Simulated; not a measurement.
Runs of the program on CrB2. Symmetry: P6/mmm, No. 191, hexagonal system. The conventional cell has a = 2.970 Å, b = 2.970 Å, c = 3.070 Å, α = 90.00°, β = 90.00°, γ = 120.00°. Cr (site symmetry 6/mmm) is surrounded by 12 B at 2.30 Å. Around B (site symmetry -6m2) lie 3 B at 1.71 Å.

```tsv
task	level	U	cell	k mesh	cutoff (eV)	points for each segment of the path	hubbard projectors	double counting	mesh quality	gap on the mesh (eV)	pressure (GPa)	moment (μB)
band structure	HSE06	-	as given	5 × 5 × 5	420	4	-	-	coarse	none	-	2.16
band structure	r2SCAN	-	as given	10 × 10 × 9	500	14	-	-	not flagged	none	(a)	2.02
projected density of states	PBEsol+U	Cr d U = 4 eV	as given	10 × 10 × 9	420	-	ortho-atomic (the default)	fll (the default)	not flagged	none	11.6	2.56
band structure	BLYP	-	as given	10 × 10 × 9	420	14	-	-	not flagged	none	(c)	1.28
phonons	LDA	-	as given	7 × 7 × 7	420	-	-	-	not flagged	none	-	(b)
relaxation of cell and atoms	BLYP	-	relaxed	10 × 10 × 9	420	-	-	-	not flagged	none	0.0	1.34
band structure	HSE06	-	as given	8 × 8 × 6	420	4	-	-	not flagged	none	-	2.27
```

Alike in all rows: potentials or basis built-in PAW; spin collinear, ferromagnetic start; smearing fermi-dirac 0.05 eV.

Question: Estimate the missing entries.

Answer: (a) 1.4; (b) 0.49; (c) 3.9.

Caveats: some runs use coarse meshes; a cell with one magnetic atom can't hold antiferromagnetic order, which such compounds often take; the PAW data sets come from PBE, with cores solved anew for the run's functional, which leaves a small shift of forces and pressure; the magnetic or orbital state may not be the lowest (some runs); the potentials were made for another functional, which shifts forces and pressure (some runs); the U is typed as a test and isn't derived for this compound (some runs); the density of states is complete only up to the lowest level of the last band computed (some runs); the plane-wave basis is chosen anew once the cell has moved, so the energies of steps on either side of that aren't comparable (some runs).

A k mesh can miss the band edges.

A gap of «none» marks a metal or a gap under the smearing width.

Not every run made on this cell is shown here.

Timing: 7 timed runs behind this needed 3.4 s to 4.4 min of wall time each (median 7.4 s), on 2 threads of various AMD EPYC, Arm Neoverse and Intel Xeon processors, plus one NVIDIA H100 GPU for one of the runs. For example: BLYP band structure, 3.4 s on 2 threads; r2SCAN band structure, 6.2 s on 2 threads; BLYP cell relaxation, 9.6 s on 2 threads; HSE06 band structure (2 runs), 2.9 to 4.4 min each on 2 threads, plus one NVIDIA H100 GPU for one of the runs. This isn't a like-for-like benchmark. The hosts were shared, so the times are rough. The program was a development build.
